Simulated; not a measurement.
MgSe:

```xyz
2
Lattice="0.0000 2.5301 2.5301 2.5301 0.0000 2.5301 2.5301 2.5301 0.0000" Properties=species:S:1:pos:R:3 pbc="T T T"
Se    2.5301    2.5301    2.5301
Mg    0.0000    0.0000    0.0000
```

The cell isn't the ideal one: volume scaled by 0.8.

* Program: an electronic-structure code
* Task: phonons
* Functional: rPW86-PBE
* Dispersion: D4
* Potentials or basis: built-in PAW
* Cutoff: 420 eV
* Density cutoff: 1680 eV
* k mesh: 6 × 6 × 6
* Occupations: fixed
* Spin: spin-orbit coupling, no magnetisation
* Driver: chain
* q mesh: 2 × 2 × 2
* Path: [["G", "X", "W", "K", "G", "L", "U", "W", "L", "K"], ["U", "X"]]
* Points for each segment of the path: 8

Q: Is this structure dynamically stable at this level, and how far does the spectrum reach?

A: Yes, as far as this q mesh shows: no mode on the path is imaginary. The highest frequency is 411 cm⁻¹.

A q mesh this small can miss soft modes between its points.

Caveat: the q mesh is small, so phonon branches between its points and thermal values are rough.

Time and hardware: the rPW86-PBE+D4 phonon run with spin-orbit coupling behind this took 1.9 min on 2 threads of Arm Neoverse V1. The host was shared, so the time is rough. The program was a development build.
